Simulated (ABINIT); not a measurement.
# Sn (Fd-3m) in ABINIT: equation of state

How stiff is Sn in PBE, and what volume does it want? The cell is scaled to several volumes.

All numbers are computed with ABINIT 10.8.3 (patched build); they aren't measurements. Logs are shortened: lines on timing, memory, paths and dates and some standing lists are left out, and cuts for length are marked. The log counts tension as positive stress, the text compression.

## (1) The crystal as given

It takes space group Fd-3m (No. 227, cubic). Conventional cell: a = 6.467 Å, b = 6.467 Å, c = 6.467 Å, α = 90.00°, β = 90.00°, γ = 90.00°. Around Sn (site symmetry -43m) lie 4 Sn at 2.80 Å.

This isn't the form of Sn at room conditions, which is tetragonal (white tin).

## (2) Equation of state, PBE

run.abi

```
# Datasets: one volume each
ndtset 7
getwfk -1
scalecart1 3*0.9795861087
scalecart2 3*0.9864848297
scalecart3 3*0.9932883884
scalecart4 3*1.0000000000
scalecart5 3*1.0066227096
scalecart6 3*1.0131594038
scalecart7 3*1.0196128224

# Pseudopotentials
pp_dirpath "./"
pseudos "Sn.GGA_PBE-JTH.xml"

# Structure
acell 3*1.0 Angstrom
rprim
     0.0000000000     3.2333428000     3.2333428000
     3.2333428000     0.0000000000     3.2333428000
     3.2333428000     3.2333428000     0.0000000000
ntypat 1
znucl 50
natom 2
typat 1 1
xred
     0.7500000000     0.7500000000     0.7500000000
     0.5000000000     0.5000000000     0.5000000000

# Plane-wave basis
ecut 22.0
pawecutdg 44.0
pawxcdev 0

# k points
kptopt 1
ngkpt 7 7 7
nshiftk 1
shiftk 0.0 0.0 0.0

# Exchange and correlation
ixc 11

# Bands and occupations
nband 18
occopt 3
tsmear 0.05 eV

# SCF cycle
nstep 100
tolvrs 1.0e-9

# Output
iomode 3
prtwf 1
prtden 0
prteig 0
prtebands 0
```

Potentials or basis: JTH PAW PBE v2.0.

Started as:

```console
abinit run.abi > log 2>&1
```

run.abo:

```text
.Version 10.8.3 of ABINIT
 DATASET    1 : space group Fd -3 m (#227); Bravais cF (face-center cubic)
================================================================================
 Values of the parameters that define the memory need for DATASET  1.
     intxc =       0    ionmov =       0      iscf =      17    lmnmax =      18
     lnmax =       6     mgfft =      36  mpssoang =       3    mqgrid =    3001
     natom =       2  nloc_mem =       2    nspden =       1   nspinor =       1
    nsppol =       1      nsym =      48    n1xccc =       1    ntypat =       1
    occopt =       3   xclevel =       2
       mpw =        2129          nfft =       46656          nkpt =          20
 PAW method is used; the additional fine FFT grid is defined by:
   mgfftf=        54    nfftf =    157464
================================================================================
================================================================================
[... 71 lines left out ...]
 DATASET    7 : space group Fd -3 m (#227); Bravais cF (face-center cubic)
================================================================================
 Values of the parameters that define the memory need for DATASET  7.
     intxc =       0    ionmov =       0      iscf =      17    lmnmax =      18
     lnmax =       6     mgfft =      40  mpssoang =       3    mqgrid =    3001
     natom =       2  nloc_mem =       2    nspden =       1   nspinor =       1
    nsppol =       1      nsym =      48    n1xccc =       1    ntypat =       1
    occopt =       3   xclevel =       2
       mpw =        2400          nfft =       64000          nkpt =          20
 PAW method is used; the additional fine FFT grid is defined by:
   mgfftf=        54    nfftf =    157464
================================================================================
================================================================================

--------------------------------------------------------------------------------
------------- Echo of variables that govern the present computation ------------
--------------------------------------------------------------------------------
 -outvars: echo values of preprocessed input variables --------
            acell      1.8897261259E+00  1.8897261259E+00  1.8897261259E+00 Bohr
              amu      1.18710000E+02
             ecut      2.20000000E+01 Hartree
           getwfk          -1
              ixc          11
           jdtset        1    2    3    4    5    6    7
         kptrlatt        7    0    0      0    7    0      0    0    7
          kptrlen1     5.92524448E+01
          kptrlen2     5.96697293E+01
          kptrlen3     6.00812576E+01
          kptrlen4     6.04872244E+01
          kptrlen5     6.08878137E+01
[... 130 lines left out ...]
- pspini: atom type   1  psp file is ./Sn.GGA_PBE-JTH.xml
 Pseudopotential format is: paw10
 basis_size (lnmax)=  6 (lmn_size= 18), orbitals=   0   0   1   1   2   2
 Spheres core radius: rc_sph= 2.51086398
 Shapefunction is BESSEL type: shapef(r,l)=aa(1,l)*jl(q(1,l)*r)+aa(2,l)*jl(q(2,l)*r)
 Radius for shape functions =  1.40702157
 Compensation charge density is not taken into account in XC energy/potential

   1.44039359E+03                                ecore*ucvol(ha*bohr**3)
--------------------------------------------------------------------------------

================================================================================

--- !BeginCycle
iteration_state: {dtset: 1, }
solver: {iscf: 17, nstep: 100, nline: 4, wfoptalg: 10, }
tolerances: {tolvrs: 1.00E-09, }
...
[... 353 lines left out ...]
 getcut: wavevector=  0.0000  0.0000  0.0000  ngfft=  40  40  40
         ecut(hartree)=     22.000   => boxcut(ratio)=   2.20720

 getcut : COMMENT -
  Note that boxcut > 2.2 ; recall that boxcut=Gcut(box)/Gcut(sphere) = 2
  is sufficient for exact treatment of convolution.
  Such a large boxcut is a waste : you could raise ecut
  e.g. ecut=   26.794632 Hartrees makes boxcut=2

 Fine grid specifications (used for densities):

 getcut: wavevector=  0.0000  0.0000  0.0000  ngfft=  54  54  54
         ecut(hartree)=     44.000   => boxcut(ratio)=   2.10771
--------------------------------------------------------------------------------
[... 886 lines left out ...]
-Cartesian components of stress tensor (GPa)         [Pressure=  1.0786E+00 GPa]
- sigma(1 1)= -1.07855061E+00  sigma(3 2)=  0.00000000E+00
- sigma(2 2)= -1.07855061E+00  sigma(3 1)=  0.00000000E+00
- sigma(3 3)= -1.07855061E+00  sigma(2 1)=  0.00000000E+00

== END DATASET(S) ==============================================================
================================================================================

 -outvars: echo values of variables after computation  --------
            acell      1.8897261259E+00  1.8897261259E+00  1.8897261259E+00 Bohr
           etotal1    -1.3941998269E+02
           etotal2    -1.3942212609E+02
           etotal3    -1.3942386299E+02
           etotal4    -1.3942523322E+02
           etotal5    -1.3942627122E+02
           etotal6    -1.3942701077E+02
           etotal7    -1.3942747963E+02
            fcart1     5.6233603224E-29 -7.8727044513E-29 -1.1246720645E-29
                      -5.6233603224E-29  7.8727044513E-29  1.1246720645E-29
            fcart2    -2.0940130642E-30  6.9800435472E-31 -2.0242126287E-29
                       2.0940130642E-30 -6.9800435472E-31  2.0242126287E-29
            fcart3    -4.9912081409E-29  5.5457868232E-30  3.8820507762E-29
                       4.9912081409E-29 -5.5457868232E-30 -3.8820507762E-29
            fcart4    -3.3051393936E-29 -1.1017131312E-29  5.5085656560E-29
                       3.3051393936E-29  1.1017131312E-29 -5.5085656560E-29
            fcart5     7.6612536602E-29  1.0944648086E-29 -5.4723240430E-29
                      -7.6612536602E-29 -1.0944648086E-29  5.4723240430E-29
[... 38 lines left out ...]
                       0.0000000000E+00  0.0000000000E+00  0.0000000000E+00
           xangst1     4.7510065373E+00  4.7510065373E+00  4.7510065373E+00
                       3.1673376915E+00  3.1673376915E+00  3.1673376915E+00
           xangst2     4.7844654321E+00  4.7844654321E+00  4.7844654321E+00
                       3.1896436214E+00  3.1896436214E+00  3.1896436214E+00
           xangst3     4.8174627884E+00  4.8174627884E+00  4.8174627884E+00
                       3.2116418590E+00  3.2116418590E+00  3.2116418590E+00
           xangst4     4.8500142000E+00  4.8500142000E+00  4.8500142000E+00
                       3.2333428000E+00  3.2333428000E+00  3.2333428000E+00
           xangst5     4.8821344356E+00  4.8821344356E+00  4.8821344356E+00
                       3.2547562904E+00  3.2547562904E+00  3.2547562904E+00
           xangst6     4.9138374953E+00  4.9138374953E+00  4.9138374953E+00
                       3.2758916635E+00  3.2758916635E+00  3.2758916635E+00
           xangst7     4.9451366671E+00  4.9451366671E+00  4.9451366671E+00
                       3.2967577781E+00  3.2967577781E+00  3.2967577781E+00
             xred      7.5000000000E-01  7.5000000000E-01  7.5000000000E-01
                       5.0000000000E-01  5.0000000000E-01  5.0000000000E-01
 Calculation completed.
```

It took 2.4 min on 1 thread of Arm Neoverse V2, shared host; peak memory 0.17 GiB.

Results:

```yaml
Equilibrium_volume: "36.85 Å³/atom (rough: see the caveat)"
Bulk_modulus: 37 GPa (rough)
```

Energy against volume, from the lowest point:
```csv
volume (Å³/atom),energy (meV/atom)
31.775,102.00
32.451,72.84
33.127,49.21
33.803,30.56
34.479,16.44
35.155,6.38
35.831,0.00
```

Caveat: pressures at fixed basis lie under the slope of the energies; the minimum lies near or beyond the end of the volumes run.
